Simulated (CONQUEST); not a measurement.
BaSi2 under changes of volume

One of the cells (25.764 Å³/atom); the others are scaled copies at fixed shape and fractional positions:

```
Ba Si
1.0
     4.06203    0.00000    0.00000
     0.00000    5.40911    0.00000
     0.00000    0.00000    7.03563
Ba Si
2 4
Cartesian
  0.0000 0.0000 0.0000
  2.0310 0.0000 3.5178
  0.0000 2.3571 4.6904
  2.0310 2.3571 1.1726
  0.0000 3.0520 2.3452
  2.0310 3.0520 5.8630
```

The cell is a database's computed one.

| Quantity | Value |
| --- | --- |
| Program | CONQUEST 1.3 |
| Functional | PBE |
| Potentials or basis | PseudoDojo NC PBE, DZP, grid of 40 × 60 × 72 points |
| k mesh | 7 × 5 × 4 |
| Occupations | fermi-dirac, width 0.05 eV |
| Spin | no spin polarisation |

| volume (Å³/atom) | energy over the lowest point (meV/atom) | pressure (GPa) | largest force (eV/Å) |
| --- | --- | --- | --- |
| 24.219 | 28.43 | 4.9 | 0.022 |
| 24.734 | 15.09 | 3.4 | 0.016 |
| 25.249 | 6.09 | 2.1 | 0.026 |
| 25.764 | 1.19 | 0.9 | 0.040 |
| 26.280 | 0.00 | -0.1 | 0.057 |
| 26.795 | 2.03 | -1.1 | 0.070 |
| 27.310 | ? | ? | ? |

Task: What does the run at 27.310 Å³/atom give?

Result: Energy over the lowest point 6.83 meV/atom; pressure -1.9 GPa; largest force 0.073 eV/Å.

Worked out: A Birch-Murnaghan fit of order 3 (a polynomial in V^(-2/3)) to the other rows has its minimum at 26.21 Å³/atom with B0 = V·E''(V) = 53 GPa and B' = 3.9 at fixed shape and positions, which overstates the stiffness. It gives 7.14 meV/atom at 27.310 Å³/atom, against the run's 6.83, and -dE/dV = -2.0 GPa, against -1.9.

Energies are extrapolated to zero smearing.

Caveats: the basis of atomic orbitals isn't converged, which shifts pressures, moduli and gaps.

Cost: 7 timed runs behind this (PBE equation of state) took 67 to 78 s of wall time each (median 70 s), on one thread of AMD EPYC 9R45 (Zen 5). Launch command: `Conquest`. The hosts were shared with other jobs.
